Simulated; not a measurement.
Working through a Berry-phase polarisation of Bi₂O₃, space group P-3m1

Program: the DFT code, driven from Python.

Run as a notebook:

```python
import dft as az
import numpy as np
```

```python
vectors = np.array([
    [3.853523, 0.0, 0.0],
    [-1.926762, 3.337249, 0.0],
    [0.0, 0.0, 5.92726],
])
system = (
    az.Lattice.of(vectors)
    .atom("Bi", (2 / 3, 1 / 3, 0.756482))
    .atom("Bi", (1 / 3, 2 / 3, 0.243518))
    .atom("O", (2 / 3, 1 / 3, 0.368481))
    .atom("O", (1 / 3, 2 / 3, 0.631519))
    .atom("O", (0.0, 0.0, 0.0))
)
```

```python
def polarisation(structure):
    return (
        structure.calculation()
        .kpoints(6, 6, 4, center="gamma")
        .functional("PBEsol")
        .occupations("fixed")
        .polarization()
        .run()
        .polarization()
    )


vectors = np.array(system.lattice.vectors)
shifted = system.move(1, to=np.array(system.sites[1].position) + 0.02 * np.linalg.inv(vectors)[2])
before, after = polarisation(system), polarisation(shifted)
for label, p in (("as typed", before), ("shifted", after)):
    print(label, "reduced polarisation:", [round(axis.reduced, 4) for axis in p.axes], "modulo", p.modulus)
change = np.array([b.reduced - a.reduced for a, b in zip(before.axes, after.axes)])
change -= before.modulus * np.round(change / before.modulus)
dipole = change @ vectors
print("dipole change (e A):", np.round(dipole, 4) + 0.0)
print("column of the Born charge of", system.sites[1].symbol, "for a shift along z:", np.round(dipole / 0.02, 2) + 0.0)
```

    DeckWarning: basis.ecutwfc = 420 eV, auto-derived from the records' recommended cutoffs: set by Bi (normal level)
    as typed reduced polarisation: [21.0, 21.0, 21.0] modulo 1
    shifted reduced polarisation: [21.0, 21.0, 21.0162] modulo 1
    dipole change (e A): [0.     0.     0.0961]
    column of the Born charge of Bi for a shift along z: [0.  0.  4.8]

What to keep in mind:
- Spin-orbit coupling, which matters for elements this heavy, is left out.
- This cell is a computed structure, which may not be the phase found in nature.
- Warnings are shown shortened and without file and line.
- Polarisation is defined up to a quantum, so only the change along a continuous path has meaning.
- It ran for 22 s on 1 thread of Arm Neoverse V2, with other jobs on the host, peak memory 0.45 GiB.
